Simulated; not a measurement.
A crystal relaxed with r2SCAN+rVV10 in a plane-wave code has space group I4/m (No. 87) and a = 6.287 Å, c = 4.259 Å.

```csv
atom,site,x,y,z
Bi,2a,0.0000,0.0000,0.0000
Xx,8h,0.7955,0.3980,0.5000
Xx,2b,0.0000,0.0000,0.5000
```

The r2SCAN gap is indirect, 2.76 eV (k = (-0.115, 0.115, 0.490) to Γ), below the direct gap of 3.04 eV at Γ. With HSE06 the valence top lies at X and the conduction bottom at Γ, 4.11 eV higher; the smallest vertical gap, at Γ, is 4.44 eV. Meshes: r2SCAN 8×8×8, HSE06 4×4×4. r2SCAN's ε∞ is 2.6 along all three axes, to this precision.

Task: Which element is Xx?
A. F
B. I
C. Cl
D. H

Result: A. Xx is F: a 6-atom cell of BiF5 started from a crystallographic database. Around Bi lie 6 F at 1.97–2.13 Å; around F lie 1 Bi at 1.97 Å; around F lie 2 Bi at 2.13 Å.

Spin-unpolarised throughout; all numbers are computed.

Spin-orbit coupling is left out; in compounds of Pb, Bi, Tl or Hg it can lower a gap by up to about 1 eV, split its edges or invert the bands.

Where an edge lies off the special points, it is a point of the mesh or the k point where a search put PBE's edge or least direct gap, reused for the other functionals, whose own edges may lie a little apart.

Coordinates of k points refer to the reciprocal vectors of the primitive cell of the runs.

The meshes of the hybrids are coarse, so their gaps aren't converged to the digits shown.

Run times: 8 timed runs behind this (inputs of 6 atoms) took 5 s to 2.3 min of wall time each (median 22 s), on 2 threads of AMD EPYC 7R13 (Zen 3), plus one NVIDIA H100 GPU for 2 of the runs. Among them: PBE band structure, 6.1 s on 2 threads; r2SCAN+rVV10 relaxation, 54 s on 2 threads. The times give a sense of scale, and aren't a controlled comparison. The hosts were shared, and the program was a development build.
